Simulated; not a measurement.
A relaxation computed with an electronic-structure code, from input to last step.

```yaml
crystal:
  lattice:
    - [-3.2211304462, 3.2211304462, 2.5821337401]
    - [3.2211304462, -3.2211304462, 2.5821337401]
    - [3.2211304462, 3.2211304462, -2.5821337401]
  atoms:
    - { symbol: Zr, position: [0.163108072, 0.663108072, 0.8262161441] }
    - { symbol: Zr, position: [0.663108072, 0.836891928, 0.5] }
    - { symbol: Zr, position: [0.836891928, 0.336891928, 0.1737838559] }
    - { symbol: Zr, position: [0.336891928, 0.163108072, 0.5] }
    - { symbol: Ni, position: [0.75, 0.75, 0.0] }
    - { symbol: Ni, position: [0.25, 0.25, 0.0] }
basis:
  ecutwfc: 420
kpoints:
  mp_grid: { grid: [10, 10, 10] }
hamiltonian:
  xc: pbesol
scf:
  occupations: { method: gaussian, width: 0.1 }
output:
  forces: true
  stress: true
  eigenvalues: true
  write_density: true
  write_potential: true
  elf: true
  volumetric_format: npy
relax:
  adjacent_minimum: "off"
  f_tol: 0.008
  max_steps: 50
  cell: { stress_tol: 0.08, p_target: -1.0 }
```

```bash
dft run input.yaml --threads 1 --pin off --max-ram 2560MiB --backend cpu --events-out ev --progress --plain --runs-dir out
```

Computed with DFT PBEsol, scalar-relativistic, plane waves, PAW.

Of 4 frames 3 are shown, positions in Å and forces in eV/Å; the SCF threshold varies from step to step. Steps run on the plane waves of an earlier cell, with a Pulay correction in the pressure. The basis is chosen afresh for the last frame, the zero of the energies, and at times for earlier ones too; energy and pressure can step there, also at an unchanged geometry. Where two frames share a geometry here, they differ by under 2 meV/atom and 0.3 GPa. The relaxation lowers the enthalpy F + PV at the target pressure, so the free energy itself can rise. The mark taken_back stands on steps that the optimiser undid.

```xyz
6
Lattice="-3.2211 3.2211 2.5821 3.2211 -3.2211 2.5821 3.2211 3.2211 -2.5821" Properties=species:S:1:pos:R:3:forces:R:3 pbc="T T T" step=1 free_energy_over_end_meV_per_atom=0.25 pressure_GPa=-1.27
Zr    4.2719    1.0508    0.0000    0.0118    0.0118    0.0000
Zr    2.1703    1.0508    2.5821   -0.0118    0.0118    0.0000
Zr   -1.0508    2.1703    2.5821   -0.0118   -0.0118    0.0000
Zr    1.0508    2.1703    0.0000    0.0118   -0.0118    0.0000
Ni    0.0000    0.0000    3.8732    0.0000    0.0000    0.0000
Ni    0.0000    0.0000    1.2911    0.0000    0.0000    0.0000
6
Lattice="-3.2155 3.2155 2.5807 3.2155 -3.2155 2.5807 3.2155 3.2155 -2.5807" Properties=species:S:1:pos:R:3:forces:R:3 pbc="T T T" step=2 free_energy_over_end_meV_per_atom=-0.21 pressure_GPa=-0.71 taken_back
Zr    4.2668    1.0514    0.0000   -0.0162   -0.0162    0.0000
Zr    2.1641    1.0514    2.5807    0.0162   -0.0162    0.0000
Zr   -1.0514    2.1641    2.5807    0.0162    0.0162    0.0000
Zr    1.0514    2.1641    0.0000   -0.0162    0.0162    0.0000
Ni    0.0000    0.0000    3.8711    0.0000    0.0000    0.0000
Ni    0.0000    0.0000    1.2904    0.0000    0.0000    0.0000
6
Lattice="-3.2184 3.2184 2.5817 3.2184 -3.2184 2.5817 3.2184 3.2184 -2.5817" Properties=species:S:1:pos:R:3:forces:R:3 pbc="T T T" step=4 free_energy_over_end_meV_per_atom=0.00 pressure_GPa=-1.02
Zr    4.2690    1.0507    0.0000    0.0028    0.0028    0.0000
Zr    2.1677    1.0507    2.5817   -0.0028    0.0028    0.0000
Zr   -1.0507    2.1677    2.5817   -0.0028   -0.0028    0.0000
Zr    1.0507    2.1677    0.0000    0.0028   -0.0028    0.0000
Ni    0.0000    0.0000    3.8726    0.0000    0.0000    0.0000
Ni    0.0000    0.0000    1.2909    0.0000    0.0000    0.0000
```

It took 2.8 min on 1 thread of Arm Neoverse V1 (shared host), peak memory 0.67 GiB.

Spin polarisation was left out, and a magnetic state may lie lower.